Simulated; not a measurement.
# TaMoW (Fmm2): further runs

One crystal, TaMoW, is run at these levels: PBEsol; tasks: band structure, phonons, elastic constants.

All numbers are computed with an electronic-structure code; they aren't measurements. Logs are shortened: lines on timing, memory, paths and dates and some standing lists are left out, and cuts for length are marked.

## Step 1: Starting point

It takes space group Fmm2 (No. 42, orthorhombic). The conventional cell has a = 3.204 Å, b = 4.572 Å, c = 13.494 Å, α = 90.00°, β = 90.00°, γ = 90.00°. W (site symmetry mm2) has 2 Mo at 2.70 Å and 4 W at 2.79 Å and 2 Ta at 2.80 Å as nearest neighbours. Ta (site symmetry mm2) has 2 Mo at 2.78 Å and 4 Ta at 2.79 Å and 2 W at 2.80 Å as nearest neighbours. Mo (site symmetry mm2) is surrounded by 2 W at 2.70 Å and 2 Ta at 2.78 Å and 4 Mo at 2.79 Å.

The cell comes from a database or a generator and needn't be the stable form of this composition.

## Step 2: Band structure, PBEsol, spin-orbit coupling, no magnetisation

File input.yaml:

```yaml
crystal:
  lattice:
    - [0.0, 2.28605429, 6.74685179]
    - [1.60194805, 0.0, 6.74685179]
    - [1.60194805, 2.28605429, 0.0]
  atoms:
    - { symbol: W, position: [0.33609378, 0.33609378, 0.66390622] }
    - { symbol: Ta, position: [0.66630794, 0.66630794, 0.33369206] }
    - { symbol: Mo, position: [0.99759927, 0.99759927, 0.00240073] }
hamiltonian:
  xc: pbesol
  pseudopotentials: { kind: paw_fr }
magnetization:
  noncollinear: true
  spin_orbit: true
kpoints:
  mp_grid: { grid: [10, 10, 10] }
  band_path:
    path:
      - [[0.0, 0.0, 0.0], [0.5, 0.0, 0.5], [1.0, 0.5, 0.5], [0.5, 0.5, 0.0], [0.0, 0.0, 0.0], [0.0, 0.3868559603, 0.3868559603], [0.5, 0.1413320565, 0.6413320565], [0.5, 0.0, 0.5]]
      - [[1.0, 0.5, 0.5], [1.0, 0.6131440397, 0.6131440397]]
      - [[0.0, 0.3868559603, 0.3868559603], [0.5, 0.8586679435, 0.3586679435], [0.5, 0.5, 0.0]]
      - [[0.5, 0.5, 0.5], [0.0, 0.0, 0.0]]
    npoints: 14
scf:
  occupations: { method: fermi_dirac, width: 0.05 }
  n_extra_bands: 7
output:
  forces: true
  stress: true
  eigenvalues: true
  fatbands: false
```

Potentials or basis: built-in PAW.

Started as:

```bash
dft run input.yaml --threads 2 --pin off --max-ram 5632MiB --backend cpu --events-out ev --progress --plain --runs-dir out
```

What it wrote:

```text
Warning: RAYON_NUM_THREADS=2 ignored (pool sized by the plan → 2); use --threads N
basis.fft_grid_basis auto: the FFT boxes are laid along the combinations [[1, -1, 0], [0, 1, 0], [0, 0, 1]] of the cell's own vectors, 2.791, 6.934 and 2.791 Å long. The dense box has 20×48×20 points. Along the cell's own vectors, as sized, it would have 48×48×20, 2.40 times as many. basis.fft_grid_basis: typed keeps the cell's own vectors: state it where this run's energies or levels are differenced outside the engine with another run's, or held beside a run that keeps those vectors.
scf.n_extra_bands = 7 over 41 filled bands (N_el = 41.0): the run solves 48 bands
Engine: dft, aarch64-unknown-linux-gnu
Pseudopotentials: kind: paw_fr
Pseudopotential: W, paw_fr, valence charge 14, recommended cutoff 420 eV (normal), W.paw#standard-fr
Pseudopotential: Ta, paw_fr, valence charge 13, recommended cutoff 420 eV (normal), Ta.paw#standard-fr
Pseudopotential: Mo, paw_fr, valence charge 14, recommended cutoff 420 eV (normal), Mo.paw#standard-fr
Functional definition: PBEsol
  exchange = pbesol_x
  correlation = pbesol_c
non-collinear run that drives no moment, with spin-orbit: no starting moment large enough to seed its density (crystal.atoms[].spin), no starting occupations that ask for one, no magnetisation constraint and no magnetic field, so the semilocal B_xc is pinned to zero
Crystal: 3 atoms, lattice volume = 49.416 Å³
Basis set: ecut = 420 eV, 965 PW (Γ), FFT grids on a1−a2, a2, a3, exchange–correlation on 40×96×40 points (8 copies of the dense FFT grid, shifted against one another)
Bands: 48, of which v1, the nominal top of the filled ones, is band 41 counted from 1 (40 counted from 0)
Symmetry: 4 space group operations + 4 with time reversal
Magnetic group: BNS 42.220 (UNI 318), of the structure as read, at distance tolerance 3.7e-5 Å
k-points: 171 of 1000 (time reversal used)
Projection manifold: j_resolved (fully-relativistic pseudo-atomic orbitals)
Non-local potential: W, projectors of the file, l = 0: 3, l = 1: 4, l = 2: 4, l = 3: 2
Non-local potential: Ta, projectors of the file, l = 0: 3, l = 1: 4, l = 2: 4, l = 3: 2
Non-local potential: Mo, projectors of the file, l = 0: 3, l = 1: 4, l = 2: 4, l = 3: 2
PAW form: soft (Blöchl's): semilocal exchange-correlation on the pseudo side does not see the compensation charge
PAW frozen core: W, regenerated for the run's functional, and the local potential with it (the file was generated under x = pbe(κ = 0.804, μ = 0.2195149727645171), c = pbe(β = 0.06672455060314922))
PAW frozen core: Ta, regenerated for the run's functional, and the local potential with it (the file was generated under x = pbe(κ = 0.804, μ = 0.2195149727645171), c = pbe(β = 0.06672455060314922))
PAW frozen core: Mo, regenerated for the run's functional, and the local potential with it (the file was generated under x = pbe(κ = 0.804, μ = 0.2195149727645171), c = pbe(β = 0.06672455060314922))
PAW one-centre angular grid: W, 590 points (default); XC on 64 Gauss nodes
PAW one-centre angular grid: Ta, 590 points (default); XC on 64 Gauss nodes
PAW one-centre angular grid: Mo, 590 points (default); XC on 64 Gauss nodes
Initial density: superposition of atomic densities (chi_scale 0.1, normalization cell, long waves kept (reshape's long-wave potential 0.11 eV rms))
Initial wavefunctions: pseudopotential atomic-orbital guess
Functional: x = pbesol(κ = 0.804, μ = 0.12345679012345678), c = pbesol(β = 0.046)
SCF iter   1: F=—  HF=-25020.066658 eV  |F-HF|=—  |Δ(HF+E_count)|=         —  Δρ=2.14e-1  dr2=1.31e2  dr2_m=0.00e0 (ungated)  ethr=3.10e-3  |M|=0.00e0 ∫|m|=0.00e0 μB  |m|>n=0.0e0 m-floor=0.0e0 τ_xc=0.0e0  β_m=0.30  ⟨swp⟩=5.9  Hψ=38587  notcnv=0
preconditioner: auto → Kerker (q_TF=auto, 2.645 Å⁻¹)  [metal: Δε(μ)=0.001 eV  Ē_g=4.972 eV  σ=0.050 eV  W_gap=0.00  n_scr=12 (ndim 8)  ℏωp=21.8 eV  f_vac=0.000  D(μ)=2.75/eV (n_scr^D=28)]
spin=Noncollinear: Kerker preconditioning applied to the charge; magnetization (m_x, m_y, m_z) channels mix plain (no charge-response kernel on spin).
SCF iter   2: F=—  HF=-25011.732834 eV  |F-HF|=—  |Δ(HF+E_count)|=    8.33e0  Δρ=1.06e-1  dr2=3.33e1  dr2_m=0.00e0 (ungated)  ethr=3.10e-3  |M|=0.00e0 ∫|m|=0.00e0 μB  |m|>n=0.0e0 m-floor=0.0e0 τ_xc=0.0e0  β_m=0.43  ⟨swp⟩=4.0  Hψ=17754  notcnv=0  defer=75
SCF iter   3: F=—  HF=-25008.528637 eV  |F-HF|=—  |Δ(HF+E_count)|=    3.20e0  Δρ=3.16e-2  dr2=2.39e0  dr2_m=0.00e0 (ungated)  ethr=3.10e-3  |M|=0.00e0 ∫|m|=0.00e0 μB  |m|>n=0.0e0 m-floor=0.0e0 τ_xc=0.0e0  β_m=0.58  ⟨swp⟩=4.3  Hψ=17678  notcnv=0  defer=163
SCF iter   4: F=—  HF=-25008.268542 eV  |F-HF|=—  |Δ(HF+E_count)|=   2.60e-1  Δρ=1.48e-2  dr2=1.89e-1  dr2_m=0.00e0 (ungated)  ethr=3.10e-3  |M|=0.00e0 ∫|m|=0.00e0 μB  |m|>n=0.0e0 m-floor=0.0e0 τ_xc=0.0e0  β_m=0.69  ⟨swp⟩=3.5  Hψ=13897  notcnv=0  defer=174
SCF iter   5: F=—  HF=-25008.230818 eV  |F-HF|=—  |Δ(HF+E_count)|=   3.77e-2  Δρ=4.37e-3  dr2=2.62e-2  dr2_m=0.00e0 (ungated)  ethr=4.60e-4  |M|=0.00e0 ∫|m|=0.00e0 μB  |m|>n=0.0e0 m-floor=0.0e0 τ_xc=0.0e0  β_m=0.68  ⟨swp⟩=3.6  Hψ=12587  notcnv=0  defer=176
SCF iter   6: F=—  HF=-25008.226046 eV  |F-HF|=—  |Δ(HF+E_count)|=   4.77e-3  Δρ=1.47e-3  dr2=1.53e-3  dr2_m=0.00e0 (ungated)  ethr=6.39e-5  |M|=0.00e0 ∫|m|=0.00e0 μB  |m|>n=0.0e0 m-floor=0.0e0 τ_xc=0.0e0  β_m=0.84  ⟨swp⟩=2.2  Hψ=11024  notcnv=0  defer=172
SCF iter   7: F=—  HF=-25008.225833 eV  |F-HF|=—  |Δ(HF+E_count)|=   2.13e-4  Δρ=5.24e-4  dr2=6.03e-4  dr2_m=0.00e0 (ungated)  ethr=3.72e-6  |M|=0.00e0 ∫|m|=0.00e0 μB  |m|>n=0.0e0 m-floor=0.0e0 τ_xc=0.0e0  β_m=0.82  ⟨swp⟩=2.2  Hψ=11730  notcnv=0  defer=172
SCF iter   8: F=—  HF=-25008.225780 eV  |F-HF|=—  |Δ(HF+E_count)|=   5.31e-5  Δρ=1.17e-4  dr2=2.68e-5  dr2_m=0.00e0 (ungated)  ethr=1.47e-6  |M|=0.00e0 ∫|m|=0.00e0 μB  |m|>n=0.0e0 m-floor=0.0e0 τ_xc=0.0e0  β_m=0.91  ⟨swp⟩=1.7  Hψ=8395  notcnv=0  defer=172
SCF iter   9: F=—  HF=-25008.225780 eV  |F-HF|=—  |Δ(HF+E_count)|=   2.89e-7  Δρ=1.04e-5  dr2=5.69e-8  dr2_m=0.00e0 (ungated)  ethr=2.44e-10  |M|=0.00e0 ∫|m|=0.00e0 μB  |m|>n=0.0e0 m-floor=0.0e0 τ_xc=0.0e0  β_m=0.96  ⟨swp⟩=10.9  Hψ=47954  notcnv=0
SCF iter  10: F=-25008.225780 eV  HF=-25008.225780 eV  |F-HF|=3.55e-9  |Δ(HF+E_count)|=   7.04e-9  Δρ=1.84e-6  dr2=4.30e-9  dr2_m=0.00e0 (ungated)  ethr=1.39e-10  |M|=0.00e0 ∫|m|=0.00e0 μB  |m|>n=0.0e0 m-floor=0.0e0 τ_xc=0.0e0  ⟨swp⟩=2.0  Hψ=24104  notcnv=0
SCF 1 converged in 10 iterations: F = -25008.225780 eV  dr2 = 4.30e-9
NSCF: frozen V_eff on 158 k-points
SCF converged after 10 iterations
Magnetization: |M| = 0.0000 μB,  M = (+0.0000, +0.0000, +0.0000) μB
Absolute magnetization: 0.0000 μB (∫|m|)
  site 0: m = (+0.0000, +0.0000, +0.0000) μB, |m| = 0.0000 μB  (R = 1.12 Å)
  site 1: m = (+0.0000, +0.0000, +0.0000) μB, |m| = 0.0000 μB  (R = 1.15 Å)
  site 2: m = (+0.0000, +0.0000, +0.0000) μB, |m| = 0.0000 μB  (R = 1.12 Å)
Free energy (F): -25008.225780 eV
Harris-Foulkes:  -25008.225780 eV  (|F-HF|=3.55e-9)
Internal energy: -25008.216556 eV  (E = F + TS)
E sigma→0 (E₀):  -25008.221168 eV
Entropy (-TS):   -0.009224 eV (-3.075 meV/atom)
Fermi energy:    20.341573 eV
--- Per-component energies (eV) ---
  E_band       = -254.253190
  E_kinetic    = 1255.851123
  E_local      = -1971.348230  (includes V_loc(G=0)·N_el)
  E_nonlocal   = 157.321352
  E_hartree    = 679.994326
  E_xc         = -663.665627
  E_vxc        = -670.186947  (∫ρ·V_xc dr)
  E_paw        = -19892.684269  (= ΣΔE_a)
  E_vpaw       = -385.878859  (= ΣTr[D̂ρ^β])
  E_aug_tail   = 0.000113  (compensation charges beyond the density's cutoff)
  E_ewald      = -4574.340687
  E_core_change = 0.655343  (= ΣΔE_core)
  E_smearing   = -0.009224  (= −TS)
  E_closure    = 0.000000  (closes the sum)
  Σ components = -25008.225780   (vs F -25008.225780, Δ=0.00e0)
--- Forces (eV/Å), atoms counted from 1 ---
  atom   1  W     -0.00000000     0.00000000    -0.04991976
  atom   2  Ta     0.00000000     0.00000000     0.00928061
  atom   3  Mo     0.00000000     0.00000000     0.04060126
  max |Σ_I F_I| component: 3.79e-5 eV/Å
--- Stress (GPa, compression-positive) ---
       -6.291721       0.000000      -0.000000
        0.000000      -5.458953       0.000000
       -0.000000       0.000000      -5.744323
  P = ⅓ Tr σ = -5.8317 GPa (-58.317 kbar)
--- Band table (eV; the first three rows and the last of 171) ---
  k-point 0: bands = ["-53.0656", "-53.0656", "-46.5403", "-46.5403", "-40.2816", "-40.2816", "-24.3720", "-24.3720", "-19.2800", "-19.2800", "-15.8811", "-15.8811", "-14.6965", "-14.6965", "-14.2500", "-14.2500", "-13.4221", "-13.4221", "-13.1139", "-13.1139", "-10.6398", "-10.6398", "-10.1469", "-10.1469", "12.1625", "12.1625", "14.9578", "14.9578", "15.6494", "15.6494", "17.8329", "17.8329", "18.5336", "18.5336", "19.5839", "19.5839", "19.6250", "19.6250", "19.8292", "19.8292", "20.2067", "20.2067", "20.3275", "20.3275", "22.1768", "22.1768", "22.3665", "22.3665"]
  k-point 1: bands = ["-53.0604", "-53.0604", "-46.5325", "-46.5325", "-40.2718", "-40.2718", "-24.3860", "-24.3857", "-19.3002", "-19.2990", "-15.9134", "-15.8913", "-14.7190", "-14.6875", "-14.3062", "-14.2999", "-13.4384", "-13.4325", "-13.1583", "-13.1546", "-10.6645", "-10.6585", "-10.2141", "-10.2130", "12.5123", "12.5202", "15.2615", "15.2826", "15.9338", "15.9522", "17.8488", "17.8631", "18.5383", "18.5532", "19.1040", "19.1579", "19.4854", "19.5307", "19.6930", "19.8220", "19.9177", "19.9410", "20.4743", "20.4817", "22.0004", "22.0441", "22.2785", "22.2846"]
  k-point 2: bands = ["-53.0466", "-53.0466", "-46.5122", "-46.5122", "-40.2461", "-40.2461", "-24.4229", "-24.4225", "-19.3532", "-19.3513", "-15.9802", "-15.9466", "-14.7618", "-14.7199", "-14.4249", "-14.4048", "-13.5135", "-13.4807", "-13.2465", "-13.2233", "-10.7586", "-10.7473", "-10.3434", "-10.3407", "13.4625", "13.4793", "15.8936", "15.9261", "16.5405", "16.5693", "17.7923", "17.8409", "18.3770", "18.3887", "18.6873", "18.7124", "18.9510", "18.9949", "19.4293", "19.4859", "19.6470", "19.6780", "21.2412", "21.2597", "21.8167", "21.8960", "22.1441", "22.1982"]
  k-point 170: bands = ["-53.0656", "-53.0656", "-46.5403", "-46.5403", "-40.2816", "-40.2816", "-24.3721", "-24.3721", "-19.2801", "-19.2801", "-15.8815", "-15.8815", "-14.7033", "-14.7033", "-14.2502", "-14.2502", "-13.4028", "-13.4028", "-13.1139", "-13.1139", "-10.6551", "-10.6551", "-10.1472", "-10.1472", "12.9227", "12.9227", "13.9017", "13.9017", "15.3944", "15.3944", "17.6288", "17.6288", "19.0502", "19.0502", "19.4396", "19.4396", "19.8833", "19.8833", "19.9995", "19.9995", "20.3825", "20.3825", "21.6982", "21.6982", "21.7435", "21.7435", "21.9828", "21.9828"]
```

Wall time 3 min (2 threads of Arm Neoverse N1, shared host); peak memory 0.98 GiB.

What came out:

* Free energy: -25008.2258 eV
* Pressure: -5.8 GPa
* Largest force: 0.050 eV/Å
* Band gap on the k mesh: none (metal or under the smearing width)

Forces in eV/Å, atoms in the order of the input:
```
W    0.000  0.000 -0.050
Ta   0.000  0.000  0.009
Mo   0.000  0.000  0.041
```

Stress tensor (GPa, compression positive):
```
-6.29  0.00  0.00
 0.00 -5.46  0.00
 0.00  0.00 -5.74
```

Levels at the corners of the path, in eV from the Fermi level:
| point | band 38 | band 39 | band 40 | band 41 | band 42 | band 43 |
| --- | --- | --- | --- | --- | --- | --- |
| Γ | -0.72 | -0.51 | -0.51 | -0.13 | -0.13 | -0.01 |
| Y | 1.29 | 1.57 | 1.57 | 2.00 | 2.00 | 2.36 |
| T | -1.17 | -0.87 | -0.87 | 0.88 | 0.88 | 1.46 |
| Z | -0.46 | -0.34 | -0.34 | 0.04 | 0.04 | 1.36 |
| Γ | -0.72 | -0.51 | -0.51 | -0.13 | -0.13 | -0.01 |
| X | -1.63 | -1.47 | -1.46 | 2.18 | 2.38 | 2.48 |
| A1 | -0.98 | -0.90 | -0.87 | -0.64 | -0.61 | 2.21 |
| Y | 1.29 | 1.57 | 1.57 | 2.00 | 2.00 | 2.36 |
| T | -1.17 | -0.87 | -0.87 | 0.88 | 0.88 | 1.46 |
| X1 | -1.63 | -1.47 | -1.46 | 2.18 | 2.38 | 2.48 |
| X | -1.63 | -1.47 | -1.46 | 2.18 | 2.38 | 2.48 |
| A | -0.98 | -0.90 | -0.87 | -0.64 | -0.61 | 2.21 |
| Z | -0.46 | -0.34 | -0.34 | 0.04 | 0.04 | 1.36 |
| L | -0.77 | -0.44 | -0.44 | 1.51 | 1.51 | 1.75 |
| Γ | -0.72 | -0.51 | -0.51 | -0.13 | -0.13 | -0.01 |

Caveat: the PAW data sets come from PBE, with cores solved anew for the run's functional, which leaves a small shift of forces and pressure.

(Continued in part 2 of 2.)
